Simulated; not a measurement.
# TlCrS2: the cost of one run

Computed with an electronic-structure code (DFT, at the levels named in each step, unless a step's input says otherwise).

1 further run of the same task is left out (it didn't finish).

### 1 Starting point

Symmetry: R3m, No. 160, trigonal system. Conventional cell: a = 3.538 Å, b = 3.538 Å, c = 21.920 Å, α = 90.00°, β = 90.00°, γ = 120.00°. Around Cr (site symmetry 3m) lie 6 S at 2.39 Å. Tl (site symmetry 3m) is surrounded by 6 S at 3.16 Å and 6 Tl at 3.54 Å. S (site symmetry 3m) is surrounded by 3 Cr at 2.39 Å and 3 Tl at 3.16 Å.

As a file:

```cif
data_structure
_symmetry_space_group_name_H-M 'R3m:H'
_symmetry_Int_Tables_number 160
_cell_length_a 3.5380
_cell_length_b 3.5380
_cell_length_c 21.9200
_cell_angle_alpha 90.000
_cell_angle_beta 90.000
_cell_angle_gamma 120.000
_cell_volume 237.62
loop_
_atom_site_label
_atom_site_type_symbol
_atom_site_symmetry_multiplicity
_atom_site_Wyckoff_symbol
_atom_site_fract_x
_atom_site_fract_y
_atom_site_fract_z
_atom_site_occupancy
Cr1 Cr 3 a 0.00000 0.00000 0.00000 1
Tl1 Tl 3 a 0.66667 0.33333 0.16663 1
S1 S 3 a 0.33333 0.66667 0.27667 1
S2 S 3 a 0.33333 0.66667 0.05667 1
```

The file gives the conventional cell by its symmetry; the runs use the cell typed in the input.

Atoms are numbered in the order of the input: Cr1, Tl2, S3, S4.

### 2 No U, LAPW

input.yaml

```yaml
crystal:
  lattice:
    - [1.769, 1.0213326262, 7.3066666667]
    - [-1.769, 1.0213326262, 7.3066666667]
    - [0.0, -2.0426652524, 7.3066666667]
  atoms:
    - { symbol: Cr, position: [0.0, 0.0, 0.0], spin: 3.0 }
    - { symbol: Tl, position: [0.1667, 0.1667, 0.1667] }
    - { symbol: S, position: [0.39, 0.39, 0.39] }
    - { symbol: S, position: [0.61, 0.61, 0.61] }
magnetization:
  spin_polarized: true
kpoints:
  mp_grid: { grid: [11, 11, 11] }
scf:
  occupations: { method: fermi_dirac, width: 0.05 }
hamiltonian:
  xc: pbe
  pseudopotentials: { kind: all_electron, lapw: { basis_error: 0.001 } }
output:
  forces: true
  stress: true
  eigenvalues: true
  hubbard: { sites: [{ species: Cr, l: d }] }
  populations: true
```

Command:

```sh
> dft run input.yaml --threads 2 --pin off --max-ram 6144MiB --backend cpu --events-out ev --progress --plain --runs-dir out
```

Q: Estimate wall time and peak memory on 2 threads of Arm Neoverse V1, shared host.

About 5.6 min, with a peak of 1.7 GiB.
